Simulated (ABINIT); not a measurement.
Runs of ABINIT 10.8.3 (patched build) on PbO2. The structure is cubic, space group Fm-3m (No. 225). Conventional cell: a = 5.404 Å, b = 5.404 Å, c = 5.404 Å, α = 90.00°, β = 90.00°, γ = 90.00°. Around Pb (site symmetry m-3m) lie 8 O at 2.34 Å. Around O (site symmetry -43m) lie 4 Pb at 2.34 Å. The cell comes from a database or a generator and needn't be the stable form of this composition.

```tsv
task	level	potentials or basis	cell	k mesh	cutoff (eV)	stop of the response cycle (tolvrs)	acoustic sum rule (asr)	cell freedom (optcell)	optimiser (ionmov)	cutoff smearing ecutsm (Ha)	gap on the mesh (eV)	pressure (GPa)	relaxed volume (Å³/atom)
single point	PBEsol	PseudoDojo NC SR PBEsol v0.4.1 standard	cell relaxed	7 × 7 × 7	1143	-	-	-	-	-	none	0.0	-
phonons	PBEsol	PseudoDojo NC SR PBEsol v0.4.1 standard	as given	4 × 4 × 4, with 4 shifts	980	1e-08	1	-	-	-	-	-5.7	-
relaxation of cell and atoms	PBEsol	PseudoDojo NC SR PBEsol v0.4.1 standard	relaxed	7 × 7 × 7	1143	-	-	2	2	0.5	none	0.0	(a)
positron lifetime	LDA	JTH PAW LDA v2.0	as given	6 × 6 × 6	517	-	-	-	-	-	none	-	-
phonons	LDA	PseudoDojo NC SR LDA v0.4.1 standard	cell relaxed at zero pressure by an earlier run	4 × 4 × 4, with 4 shifts	1143	1e-08	1	-	-	0.5	-	(b)	-
single point	LDA	PseudoDojo NC SR LDA v0.4.1 standard	atoms moved at random	7 × 7 × 7	1143	-	-	-	-	-	none	-9.3	-
optical spectrum	PBEsol	PseudoDojo NC SR PBEsol v0.4.1 standard	as given	6 × 6 × 6, with 4 shifts	980	-	-	-	-	-	-	-5.9	-
relaxation of cell and atoms	LDA	PseudoDojo NC SR LDA v0.4.1 standard	relaxed	7 × 7 × 7	1143	-	-	2	2	0.5	none	0.0	12.27
single point	PBEsol	PseudoDojo NC SR PBEsol v0.4.1 standard	as given	7 × 7 × 7	980	-	-	-	-	-	none	-5.8	-
single point	LDA	PseudoDojo NC SR LDA v0.4.1 standard	as given	7 × 7 × 7	952	-	-	-	-	-	none	-	-
```

Alike in all rows: no spin polarisation; smearing fermi-dirac 0.05 eV.

Q: Estimate the missing entries.

A: (a) 12.69; (b) 0.1.

Caveats: the cutoff is short for stress, so the pressure is rough (some runs); the mesh is coarse for a metal's response (some runs); the cell is more than 3 GPa from zero pressure, which shifts response properties (some runs); the PAW basis is incomplete for the positron (some runs); the intraband (Drude) term is left out (some runs); spectra need much finer meshes, so this one isn't converged (some runs).

A k mesh can miss the band edges, and the runs leave out spin-orbit coupling on Pb.

A gap of «none» marks a metal or a gap under the smearing width.

Timing: 10 timed runs behind this took 8.3 s to 7 min of wall time each (median 48 s), on 1 to 4 threads or MPI ranks of various Arm Neoverse and Intel Xeon processors. Among them: PBEsol single point (2 runs, 3 atoms), 8.3 to 15 s each on 4 MPI ranks; PBEsol cell relaxation (3 atoms), 46 s on 4 MPI ranks; LDA cell relaxation (3 atoms), 50 s on 4 MPI ranks; LDA phonon run, 58 s on 4 MPI ranks; PBEsol phonon run, 60 s on 4 MPI ranks; LDA single point (2 runs, 3 atoms), 31 s to 7 min each on one thread. Launch command of the longest: `abinit run.abi > log 2>&1`. This isn't a like-for-like benchmark. The hosts were shared, so the times are rough.
